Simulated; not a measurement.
What a change of settings does to a run on CdAu

The cell is a measured one (Crystallography Open Database entry 9008803); the temperature and pressure of the measurement aren't taken into account, and nothing was relaxed. It was measured hot, at 673 K. The listed cell was then made from it by scaling, straining or moving an atom.

First run: DFT, PBE, all-electron LAPW, scalar-relativistic.

Command: `dft run input.yaml --threads 1 --pin off --max-ram 2048MiB --backend cpu --events-out ev --progress --plain --runs-dir out` The run took about 82 s on 1 thread of a shared machine.

```yaml
crystal:
  lattice:
    - [3.34, 0.0167, 0.0]
    - [0.0167, 3.34, 0.0]
    - [0.0, 0.0, 3.34]
  atoms:
    - { symbol: Cd, position: [0.5, 0.5, 0.5] }
    - { symbol: Au, position: [0.0, 0.0, 0.0] }
kpoints:
  mp_grid: { grid: [10, 10, 10] }
scf:
  occupations: { method: fermi_dirac, width: 0.03 }
hamiltonian:
  xc: pbe
  pseudopotentials: { kind: all_electron, lapw: { basis_error: 0.0005 } }
output:
  forces: true
  stress: true
  eigenvalues: true
```

Result: converged; pressure 4.37 GPa; 10 SCF iterations.

No spin–orbit coupling, which matters for the heavy atoms here.

A second input differs as follows:

```diff
@@ -10,5 +10,6 @@
   mp_grid: { grid: [10, 10, 10] }
 scf:
-  occupations: { method: fermi_dirac, width: 0.03 }
+  occupations: { method: gaussian, width: 5.0 }
+  max_iter: 60
 hamiltonian:
   xc: pbe
```

Problem. What is wrong with it, and what does the program do?

Solution. The fault is a smearing of electronvolts. The run converged; energy at zero smearing +519.6 meV/atom from the first run; pressure 27.6 GPa; 10 SCF iterations. Such numbers aren't properties of the crystal. The log ends:
```
  P = ⅓ Tr σ = 27.6191 GPa (276.191 kbar)
--- Band table (eV; the first three rows and the last of 186) ---
  k-point 0: bands = ["-303.4082", "-303.4079", "-303.4077", "-303.4008", "-303.4008", "-86.0844", "-81.8542", "-59.1559", "-59.1509", "-59.1507", "-59.1506", "-59.1468", "-59.1467", "-59.1465", "-42.8967", "-42.8958", "-42.8948", "-37.4583", "-37.4563", "-37.4542", "11.1845", "11.5340", "11.5344", "12.2573", "12.2753", "12.2930", "15.2747", "15.2748", "16.4477", "16.4572", "16.4677", "25.5604", "25.5825", "25.6066", "28.8001", "32.5033", "32.5037", "36.4918", "36.5773", "36.6557", "41.3087", "41.4521", "41.6059", "43.0779", "43.0889", "44.3681", "45.7215", "45.7841", "45.8358", "51.3039", "51.5707", "51.7767", "51.9708", "57.0694", "57.2402"]
  k-point 1: bands = ["-303.4082", "-303.4079", "-303.4077", "-303.4008", "-303.4008", "-86.0843", "-81.8542", "-59.1559", "-59.1509", "-59.1507", "-59.1506", "-59.1468", "-59.1467", "-59.1465", "-42.8966", "-42.8965", "-42.8947", "-37.4583", "-37.4580", "-37.4541", "11.3440", "11.5631", "11.5938", "12.2501", "12.2839", "12.2916", "15.2423", "15.3178", "16.3503", "16.3647", "16.4339", "24.3203", "25.8694", "25.9093", "29.5719", "32.4578", "33.1698", "36.2922", "36.6035", "36.7360", "39.5185", "40.5123", "40.8322", "43.7705", "44.1853", "44.5003", "45.9172", "46.5297", "46.6436", "50.9570", "51.2175", "51.3584", "52.1871", "56.7650", "57.0917"]
  k-point 2: bands = ["-303.4082", "-303.4079", "-303.4077", "-303.4008", "-303.4008", "-86.0843", "-81.8541", "-59.1559", "-59.1509", "-59.1507", "-59.1506", "-59.1468", "-59.1467", "-59.1465", "-42.8983", "-42.8964", "-42.8946", "-37.4625", "-37.4581", "-37.4539", "11.6411", "11.6949", "11.8672", "12.2319", "12.2604", "12.3351", "15.1544", "15.4397", "16.1107", "16.1117", "16.3721", "22.2138", "26.7379", "26.7620", "30.1914", "32.3290", "35.2185", "35.7256", "36.5415", "36.5772", "36.9884", "39.4251", "39.8321", "43.8694", "45.5110", "45.6081", "46.1720", "47.9353", "48.0706", "49.5071", "49.8647", "50.3557", "53.4044", "56.2350", "56.4482"]
  k-point 185: bands = ["-303.4082", "-303.4079", "-303.4077", "-303.4008", "-303.4008", "-86.0834", "-81.8533", "-59.1560", "-59.1509", "-59.1507", "-59.1506", "-59.1468", "-59.1467", "-59.1466", "-42.9029", "-42.9021", "-42.9012", "-37.4733", "-37.4714", "-37.4695", "11.8303", "11.8319", "11.8335", "12.7423", "12.7424", "14.5743", "14.5747", "14.5754", "16.7992", "16.7993", "22.3491", "23.2148", "24.5649", "24.6322", "24.6870", "25.9437", "26.0059", "26.0621", "45.7775", "45.8921", "45.9303", "46.0684", "46.0836", "46.1423", "46.3499", "46.3888", "46.4000", "46.6494", "46.6860", "46.7894", "53.5336", "53.9493", "54.0690", "54.0743", "55.9887"]
```
